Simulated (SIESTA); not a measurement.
CuAu3:

```
Au Cu
1.0
     3.98000    0.00000    0.00000
     0.00000    3.98000    0.00000
     0.00000    0.00000    3.98000
Au Cu
3 1
Direct
  0.52201 0.49983 0.99671
  0.49135 0.99340 0.49211
  0.00488 0.49655 0.48390
  0.00104 0.00460 0.00834
```

The cell isn't the ideal one: atoms moved at random, drawn with an rms of 0.05 Å.

Base run:

| Property | Result |
| --- | --- |
| Program | SIESTA 5.4.2 |
| Functional | PBE |
| Potentials or basis | PseudoDojo 0.4 standard (PBE files) |
| Basis | DZP (energy shift 0.003 Ry; two zetas on semicore shells) |
| Grid cutoff | 800 Ry |
| Energy shift | 0.003 Ry |
| k mesh | 7 × 7 × 7 |
| Occupations | fermi-dirac, width 0.05 eV |
| Spin | no spin polarisation |

Its results: band gap on the k mesh none (metal or under the smearing width); pressure 9.4 GPa; largest force 0.806 eV/Å.

Question: The run is repeated on the same cell with these changes: functional from PBE to PBEsol; potentials or basis from PseudoDojo 0.4 standard (PBE files) to PseudoDojo 0.4 standard (PBEsol files). What comes out?

Answer: Band gap on the k mesh none (metal or under the smearing width); pressure 0.7 GPa; largest force 0.766 eV/Å.

Caveats: short orbitals over semicore shells can move pressures by several GPa; the basis of atomic orbitals isn't converged, which shifts pressures, moduli and gaps.

Wall time of the runs with 4 atoms in the input: PBE single point, 93 s on one thread of Arm Neoverse V1; PBEsol single point, 2.3 min on one thread of Intel Xeon Platinum 8259CL (Skylake/Cascade Lake). Launch command of the longer: `siesta < CuAu3.fdf > CuAu3.out 2>&1`. This isn't a like-for-like benchmark. The hosts were shared with other jobs.
